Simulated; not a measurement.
# CaF2 under strain

Computed with DFT PBE, scalar-relativistic, plane waves, PAW. Settings: 420 eV cutoff, 6×6×4 k-mesh, Gaussian smearing of 0.02 eV, no spin polarisation.

Starting point, cell and atoms relaxed:

```
Ca F
1.0
     2.75588    2.75588    0.00000
    -2.75588    2.75588    0.00000
     0.00000    0.00000    5.51176
Ca F
2 4
Direct
  0.00000 0.00000 0.00000
  0.50000 0.50000 0.50000
  0.50000 0.00000 0.75000
  0.00000 0.50000 0.75000
  0.00000 0.50000 0.25000
  0.50000 0.00000 0.25000
```

Deformation: shear that moves c along a by the strain times its height over the a-b plane, the cell held and the atoms relaxed, all within the symmetry that the strain leaves. Energies are extrapolated to zero smearing. Stress is positive in compression, on the Cartesian axes of the cell above. Gaps are Kohn–Sham gaps over the whole zone.

| strain (%) | ΔE (meV/atom) | a (Å) | b (Å) | c (Å) | σxx (GPa) | σyy (GPa) | σzz (GPa) | σyz (GPa) | σxz (GPa) | σxy (GPa) | gap (eV) |
| --- | --- | --- | --- | --- | --- | --- | --- | --- | --- | --- | --- |
| +0.0 | 0.0 | 3.897 | 3.897 | 5.512 | -0.03 | -0.03 | -0.03 | 0.00 | 0.00 | 0.00 | 7.14 |
| +2.0 | 0.5 | 3.897 | 3.897 | 5.513 | -0.02 | -0.02 | -0.02 | -0.41 | -0.41 | 0.01 | 7.14 |
| +4.0 | 2.0 | 3.897 | 3.897 | 5.516 | 0.03 | 0.03 | 0.03 | -0.81 | -0.81 | 0.04 | 7.14 |
| +6.0 | 4.5 | 3.897 | 3.897 | 5.522 | 0.11 | 0.11 | 0.10 | -1.21 | -1.21 | 0.08 | 7.14 |
| +8.0 | 7.9 | 3.897 | 3.897 | 5.529 | 0.22 | 0.22 | 0.21 | -1.60 | -1.60 | 0.13 | 7.14 |
| +12.0 | 17.6 | 3.897 | 3.897 | 5.551 | 0.48 | 0.48 | 0.49 | -2.33 | -2.33 | 0.23 | 7.14 |

Time and hardware: 12 of the runs behind this (inputs of 6 atoms) took 3.5 to 26 s of wall time each (median 17 s), on one thread of Intel Xeon Platinum 8259CL (Skylake/Cascade Lake). Among them: PBE single point, 3.5 s; PBE relaxation (5 runs), 12 to 20 s each. Launch command: `dft run input.yaml --threads 1 --pin off --max-ram 2560MiB --backend cpu --events-out ev --progress --plain --runs-dir out`. Each time covers all that its run computed. The hosts were shared, and the program was a development build.
